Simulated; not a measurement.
Al3Cu: how the energy converges with the cutoff

Al3Cu, P4/mmm, a = 2.778 Å, c = 7.513 Å. The structure is a Materials Project entry; whether it is the stable form wasn't checked. The program: PBE, PAW, cutoff varied, Γ-centred 16×16×6 mesh on 4 atoms, Gaussian smearing 0.10 eV; no spin polarisation. Single points at one geometry, the cutoff alone changed; ΔE is the energy at zero smearing over the run at 850 eV (runs within 0.3 meV/atom of it are left out). The runs up to 380 eV lie under the cutoff recommended for these PAW datasets.

| cutoff (eV) | ΔE (meV/atom) |
| --- | --- |
| 150 | 22228.95 |
| 200 | 4059.43 |
| 250 | ? |
| 300 | 91.58 |
| 350 | 9.57 |
| 380 | 3.20 |
| 420 | 1.20 |
| 460 | 0.58 |

Problem. Assume ΔE falls exponentially with the cutoff, fit y = ln ΔE against x, the cutoff in eV, to the other rows, and predict the missing value.

Solution. y = 10.009, 8.309, 4.517, 2.259, 1.163, 0.182, -0.545. Means x = 322.9, y = 3.6991; Σ(Δx)² = 77743, ΣΔxΔy = -2783; the slope is their ratio. y = 15.26 − 0.03580 x, a factor of ten per 64 eV. At 250 eV this gives ΔE = 550.04 meV/atom. The run gave 721.15, a ratio of 0.76. Between neighbouring rows the decay runs from a factor of ten per 51 eV to one per 127 eV, so one exponential is only a rough guide. The fast fall gives way to a slow tail, so a fit to low cutoffs promises convergence too early.

Run times: 12 of the runs behind this (PBE single point; inputs of 4 atoms) needed 4.2 to 31 s of wall time each (median 9.6 s), on one thread of Arm Neoverse V2. Launch command: `dft run input.yaml --threads 1 --pin off --max-ram 2560MiB --backend cpu --events-out ev --progress --plain --runs-dir out`. The hosts were shared with other jobs. The program was a development build.
